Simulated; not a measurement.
## CaZn$_{2}$P$_{2}$: the gap against volume

CaZn$_{2}$P$_{2}$, P-3m1, a = 4.013 Å, c = 6.813 Å. The structure is a COD entry; whether it is the stable form wasn't checked. The program: r2SCAN, PAW, 500 eV, Γ-centred 12×12×4 mesh on 5 atoms, Gaussian smearing 0.02 eV; no spin polarisation. Shape and atoms are relaxed at each volume; x = ln(V/V0) with V0 = 19.005 Å³/atom. The gap is read at the mesh points alone.

| x | gap y (eV) |
| --- | --- |
| -0.1278 | 0.963 |
| -0.0943 | 1.005 |
| -0.0619 | 1.048 |
| -0.0305 | 1.084 |
| 0.0000 | 1.116 |
| 0.0296 | 1.144 |
| 0.0583 | ? |
| 0.0953 | 1.200 |

**Question.** Fit a straight line to the other rows, give the volume deformation potential of the gap and its pressure coefficient, and predict the missing gap. B0 = 74.0 GPa.

**Answer.** Means x = -0.02709, y = 1.0800; Σ(Δx)² = 0.03481, ΣΔxΔy = 0.03721; the slope is their ratio. y = 1.109 + 1.069 x. The slope is the deformation potential a = dE_g/d ln V = 1.07 eV, and dE_g/dP = −a/B0 = -14.4 meV/GPa. With a term in x² added, the coefficient of x becomes 1.019, 5 % less, which shows how far this figure hangs on the form. At x = 0.0583 the fit asked for gives 1.171 eV. The run gave 1.170 eV, so the fit is 0.001 eV too high, within the rms miss on the fitted rows (0.007 eV).

Semilocal functionals give gaps under the measured ones; changes of the gap mostly carry over better.

Wall-clock times with 5 atoms in the input, where recorded: r2SCAN fixed-volume relaxation (7 runs), 89 s to 2.1 min each; r2SCAN cell relaxation, 2.9 min. They ran on one thread of Arm Neoverse V1. Launch command: `dft run input.yaml --threads 1 --pin off --max-ram 2560MiB --backend cpu --events-out ev --progress --plain --runs-dir out`. Each time covers all that its run computed. The hosts were shared, and the program was a development build.
